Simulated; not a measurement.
## Stiffness of CdAg from strained cells

```
CELL_PARAMETERS angstrom
3.33000 0.00000 0.00000
0.00000 3.33000 0.00000
0.00000 0.00000 3.33000
ATOMIC_POSITIONS crystal
Cd 0.50000 0.50000 0.50000
Ag 0.00000 0.00000 0.00000
```

Atom numbers follow the list: Cd1, Ag2.

The conventional cell has a = 3.330 Å, b = 3.330 Å, c = 3.330 Å, α = 90.00°, β = 90.00°, γ = 90.00°. Around Cd (atom 1) lie 8 Ag at 2.88 Å. Ag (atom 2) is surrounded by 8 Cd at 2.88 Å.

The cell is COD entry 9008796, as deposited and not checked against the literature; nothing was relaxed.

These are results of DFT, PBE, all-electron LAPW, scalar-relativistic, not measurements.

Sampling and basis: a Γ-centred 12×12×12 k mesh, Fermi–Dirac smearing of 0.05 eV, basis error target 0.25 meV/atom, no spin polarisation.

The unstrained cell is at 4.41 GPa. Large strains and very small stresses are left out. Each strain is applied once, with fractional coordinates held (clamped ions), and σ below is the change of stress, positive in tension. One finite strain gives stress–strain coefficients at this pressure with an error of the order of the strain times third-order constants, a few per cent for each per cent of strain. In a metal the k mesh adds noise of tens of per cent to soft shears.

(1) With equal xy, yz and zx engineering shear strains of +1 %, the run gives σxy = 0.57 GPa and γxy = 2εxy = 0.0100. Which stiffness follows?

## Answers

(1) C44 (clamped ions) = σxy/γxy = 57 GPa.

Of two timed runs behind this (inputs of 2 atoms), the shorter took 44 s of wall time and the longer 91 s, on one thread of Arm Neoverse V1 (where recorded). Launch command of the longer: `dft run input.yaml --threads 1 --pin off --max-ram 2048MiB --backend cpu --events-out ev --progress --plain --runs-dir out`. Some hosts were shared, so the times are rough. The program was a development build.
